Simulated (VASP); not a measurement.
TiSi:

```
Ti Si
1.0
     3.79895    0.00000    0.00000
     0.00000    1.80670    2.13948
     0.00000   -1.80670    2.13948
Ti Si
1 1
Direct
  0.00000 0.04484 0.04484
  0.50000 0.55666 0.55666
```

The cell comes from a database or a generator and needn't be the stable form of this composition.

```yaml
Program: VASP 6.6.1
Task: relaxation of cell and atoms
Functional: PBEsol
Potentials_or_basis: VASP PAW PBE potentials, release 64 (Ti_sv, Si)
Cutoff: 600 eV
k_mesh: 6 × 8 × 8
Occupations: fermi-dirac, width 0.05 eV
Spin: no spin polarisation
```

At the start: pressure -4.2 GPa; volume 14.68 Å³/atom.

Question: Where does the relaxation end?

Answer: Over 14 steps the energy falls by 14.4 meV/atom and the volume is 14.10 Å³/atom (-4.0 %); space group Cmmm (No. 65, to 0.05 Å).

The path:
| step | energy change (eV) | largest force (eV/Å) | pressure (GPa) | volume (Å³) |
| --- | --- | --- | --- | --- |
| 1 | 0.0000 | 0.0322 | -4.21 | 29.37 |
| 2 | -0.0120 | 0.0493 | 3.39 | 27.76 |
| 3 | -0.0163 | 0.0400 | 0.67 | 28.29 |
| 4 | -0.0235 | 0.0496 | 0.48 | 28.22 |
| 5 | -0.0275 | 0.0572 | 0.49 | 28.11 |
| 6 | -0.0276 | 0.0578 | 0.52 | 28.09 |
| 7 | -0.0278 | 0.0446 | -0.66 | 28.32 |
| 8 | -0.0279 | 0.0491 | -0.25 | 28.24 |
| 9 | -0.0283 | 0.0366 | -0.18 | 28.22 |
| 10 | -0.0288 | 0.0035 | 0.02 | 28.20 |
| 11 | -0.0288 | 0.0007 | -0.05 | 28.20 |
| 12 | -0.0288 | 0.0005 | -0.07 | 28.21 |
| 13 | -0.0288 | 0.0019 | 0.12 | 28.17 |
| 14 | -0.0288 | 0.0011 | 0.01 | 28.19 |

Final structure:
```
Ti Si
1.0
     3.81107    0.00000    0.00000
     0.00000    1.81986    2.03229
     0.00000   -1.81986    2.03229
Ti Si
1 1
Direct
  0.00000 0.05083 0.05083
  0.50000 0.55067 0.55067
```

Caveat: the PAW data sets were made with another functional, which shifts forces and pressure a little.

The PBEsol cell relaxation behind this (2 atoms in its input) took 3.7 min of wall time on one MPI rank of Intel Xeon Platinum 8259CL (Skylake/Cascade Lake). Command: `mpirun -np 1 vasp_std > vasp.out`. The host was shared with other jobs.
